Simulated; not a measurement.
CF4 in its lowest state found on the top face of a (110) slab of Ta (Im-3m (No. 229)), 3 planes, outer planes Ta (top) and Ta (bottom); 1 a cell of 30.52 Å², its atoms last:

```
CELL_PARAMETERS angstrom
5.68969 0.00000 0.00000
-1.89656 5.36430 0.00000
0.00000 0.00000 24.76442
ATOMIC_POSITIONS crystal
Ta 0.25000 0.25000 0.32304
Ta 0.25000 0.75000 0.32304
Ta 0.75000 0.25000 0.32304
Ta 0.75000 0.75000 0.32304
Ta 0.50024 0.49986 0.41475
Ta 0.50029 0.99988 0.41475
Ta 0.00028 0.49985 0.41475
Ta 0.00025 0.99983 0.41474
Ta 0.75014 0.75024 0.50636
Ta 0.75012 0.25022 0.50637
Ta 0.25008 0.75013 0.50638
Ta 0.25000 0.25009 0.50635
F 0.55459 0.58385 0.73203
C 0.53039 0.56823 0.67835
F 0.51651 0.33980 0.66229
F 0.32291 0.61246 0.66371
F 0.72833 0.73727 0.65553
```

These are results of DFT PBE+D3(BJ), scalar-relativistic, plane waves, PAW, not measurements. Cutoff 420 eV; k points 4×4×1 on the computed 17-atom cell (Γ-centred); Gaussian smearing, width 0.10 eV; no spin polarisation. The cell repeats along c with a dipole correction in the vacuum.

The clean top face has a work function of 4.76 eV. Adsorption changes the slab's dipole along +c by Δp = +0.0305 e·Å a cell (+0.15 D an adsorbate).

Q: What change of work function does the Helmholtz equation give?

A: A sheet of dipoles makes a step in an electron's potential energy of −e·Δp/(ε0·A), and e/ε0 = 180.95 eV·Å for Δp in e·Å: −180.95 × (0.0305)/30.52 = -0.18 eV. This is the change of φ(top) − φ(bottom). If the bottom face is unmoved, φ(top) becomes 4.58 eV.

Q: How does that compare with the calculation?

A: φ(top) changes by -0.18 eV and φ(bottom) by 0.00 eV, so their difference changes by -0.18 eV. The bottom face hardly moves.

Q: What does the sign say about the electrons?

A: The change of dipole points out of the surface, so the work function falls. The molecule's own dipole can set this sign. Δp also holds the adsorbate's own dipole and the moves of the surface atoms, so it isn't a charge transfer alone.

Spin-orbit coupling is left out, which matters for the bands of heavy elements.

Wall-clock times, where recorded: PBE+D3(BJ) cell relaxation, 3.4 s; PBE+D3(BJ) single point (3 runs, 5 to 17 atoms), 4.8 to 27 s each; PBE+D3(BJ) relaxation (5 runs, 5 to 17 atoms), 12 s to 12 min each. They ran on 4 threads of Arm Neoverse V1 or Arm Neoverse V2. Launch command of the longest: `dft run input.yaml --threads 4 --pin off --max-ram 10240MiB --backend cpu --events-out ev --progress --plain --runs-dir out`. The times give a sense of scale, and aren't a controlled comparison. The hosts were shared with other jobs. The program was a development build.
